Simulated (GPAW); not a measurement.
**CrBr2 in GPAW: the effect of functional**

The system is CrBr2.

```
CELL_PARAMETERS angstrom
3.74467 -1.83106 0.00000
3.74467 1.83106 0.00000
-0.72685 0.00000 6.46595
ATOMIC_POSITIONS crystal
Br 0.35423 0.35423 0.76677
Br 0.64577 0.64577 0.23323
Cr 0.00000 0.00000 0.00000
```

The cell is a database's computed one.

Alike in all runs:

- Program: GPAW 26.7.0
- Task: band structure
- Cutoff: 600 eV
- Basis: pw
- k mesh: 5 × 5 × 3
- Occupations: fermi-dirac, width 0.05 eV
- Spin: collinear spin, ferromagnetic start
- Starting moments: [0.0, 0.0, 3.0] μB

Problem. One run gave: gap on the mesh 0.46 eV; pressure -2.2 GPa; largest force 0.34 eV/Å. Which functional did it use?
A. r2SCAN
B. LDA
C. PBEsol

Solution. C.

| functional | potentials or basis | gap on the mesh (eV) | pressure (GPa) | largest force (eV/Å) |
| --- | --- | --- | --- | --- |
| r2SCAN | GPAW PAW data sets (gpaw-data 1.2.1) | 1.07 | -0.7 | 0.06 |
| PBEsol | PAW data sets generated in the run's folder for this functional | 0.46 | -2.2 | 0.34 |
| LDA | the program's PAW data sets (release 1.2.1) made for this functional | 0.35 | -4.2 | 0.56 |

Caveats: the mesh misses the band edges, which the band path finds closer together (some runs); the PAW data sets were made with another functional, which shifts forces and pressure a little (some runs); this functional lacks dispersion, which binds the layers, so the pressure and a relaxed spacing across them are unreliable (some runs).

Not every run made on this cell is shown here.

Wall times with 3 atoms in the input: r2SCAN band structure, 3.1 min on 4 MPI ranks of Arm Neoverse V1; LDA band structure, 7.1 min on one thread of Intel Xeon at 2.5 GHz (Skylake/Cascade Lake); PBEsol band structure, 7.4 min on one thread of Intel Xeon at 2.5 GHz (Skylake/Cascade Lake). The times give a sense of scale, and aren't a controlled comparison. The hosts were shared, so the times are rough.
